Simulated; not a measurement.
CaLaMgTaO6: Field gradients at the nuclei

The cell is a computed structure from the Materials Project (it need not be an observed phase), atoms as given.

```cif
data_CaLaMgTaO6
_symmetry_space_group_name_H-M 'Pc'
_symmetry_Int_Tables_number 7
_cell_length_a 5.5859
_cell_length_b 5.7276
_cell_length_c 9.6804
_cell_angle_alpha 90.000
_cell_angle_beta 125.233
_cell_angle_gamma 90.000
loop_
_atom_site_label
_atom_site_type_symbol
_atom_site_symmetry_multiplicity
_atom_site_Wyckoff_symbol
_atom_site_fract_x
_atom_site_fract_y
_atom_site_fract_z
Ca Ca 2 a 0.7531 0.7956 0.2488
La La 2 a 0.2392 0.2999 0.2477
Mg Mg 2 a 0.9983 0.2464 0.4999
Ta Ta 2 a 0.4987 0.7570 0.4993
O9 O 2 a 0.6596 0.7823 0.7449
O10 O 2 a 0.2675 0.0470 0.4570
O11 O 2 a 0.8364 0.0537 0.0431
O12 O 2 a 0.1640 0.5609 0.4563
O13 O 2 a 0.7406 0.5355 0.0481
O14 O 2 a 0.3425 0.2747 0.7550
```

One atom of each set is listed.

The numbers come from a DFT calculation (PBE, plane waves and PAW, scalar-relativistic, 420 eV cutoff, Γ-centred 5×4×3 k-points, Fermi–Dirac smearing 0.02 eV).

C_Q = eQV_zz/h, which is 24.18 MHz for Q = 1 b and V_zz = 10²¹ V/m²; η = (V_xx − V_yy)/V_zz. ν_Q = 3|C_Q|/[2I(2I − 1)].

Ca-43: I = 7/2, Q = -40.80 mb; 139La: I = 7/2, Q = 206.0 mb; ²⁵Mg: I = 5/2, Q = 199.4 mb; Ta-181: I = 7/2, Q = 3170 mb; ¹⁷O: I = 5/2, Q = -25.58 mb. Quadrupole moments are those of Pyykkö's year-2017 table.

```json
{"site": "Ca", "atoms": "2", "first shell": "8 O at 2.36–2.78 Å", "C_Q (MHz)": "2.30", "η": "0.45", "ν_Q (MHz)": "0.164"}
{"site": "La", "atoms": "2", "first shell": "8 O at 2.41–2.79 Å", "C_Q (MHz)": "-48.9", "η": "0.71", "ν_Q (MHz)": "3.49"}
{"site": "Mg", "atoms": "2", "first shell": "6 O at 2.08–2.17 Å", "C_Q (MHz)": "-2.65", "η": "0.15", "ν_Q (MHz)": "0.397"}
{"site": "Ta", "atoms": "2", "first shell": "6 O at 2.00–2.03 Å", "C_Q (MHz)": "326", "η": "0.88", "ν_Q (MHz)": "23.3"}
{"site": "O9", "atoms": "2", "first shell": "1 Ta at 2.00 Å, 1 Mg at 2.08 Å, 1 La at 2.41 Å, 1 Ca at 2.47 Å; also 1 La at 3.26 Å, 1 Ca at 3.35 Å", "C_Q (MHz)": "0.484", "η": "0.37", "ν_Q (MHz)": "0.073"}
{"site": "O10", "atoms": "2", "first shell": "1 Ta at 2.00 Å, 1 Mg at 2.11 Å, 1 La at 2.42 Å; also 2 Ca at 2.70–2.78 Å", "C_Q (MHz)": "0.630", "η": "0.40", "ν_Q (MHz)": "0.095"}
{"site": "O11", "atoms": "2", "first shell": "1 Ta at 2.00 Å, 1 Mg at 2.09 Å, 1 La at 2.41 Å; also 2 Ca at 2.73–2.75 Å", "C_Q (MHz)": "0.644", "η": "0.28", "ν_Q (MHz)": "0.097"}
{"site": "O12", "atoms": "2", "first shell": "1 Ta at 2.01 Å, 1 Mg at 2.17 Å, 1 Ca at 2.41 Å; also 2 La at 2.72–2.73 Å", "C_Q (MHz)": "-0.934", "η": "0.92", "ν_Q (MHz)": "0.140"}
{"site": "O13", "atoms": "2", "first shell": "1 Ta at 2.03 Å, 1 Mg at 2.15 Å, 1 Ca at 2.42 Å; also 2 La at 2.66–2.79 Å", "C_Q (MHz)": "1.07", "η": "0.51", "ν_Q (MHz)": "0.161"}
{"site": "O14", "atoms": "2", "first shell": "1 Ta at 2.00 Å, 1 Mg at 2.08 Å, 1 Ca at 2.36 Å, 1 La at 2.50 Å; also 1 Ca at 3.28 Å, 1 La at 3.34 Å", "C_Q (MHz)": "0.497", "η": "0.51", "ν_Q (MHz)": "0.075"}
```

Without spin–orbit coupling the gradients at and beside Ta can be off by some per cent, at some sites by more. With these PAW files V_zz is typically within 2 to 3 % of all-electron values, but misses above 10 % occur on Ta.

The run took 46 s of wall time (46 s of CPU time) and 0.9 GiB at its peak, on 1 thread of Intel Xeon Platinum 8488C (Sapphire Rapids) (x86_64; 4 cores open to the job, memory cap 2.5 GiB, no GPU), a shared host with a load of 0.3 a core.
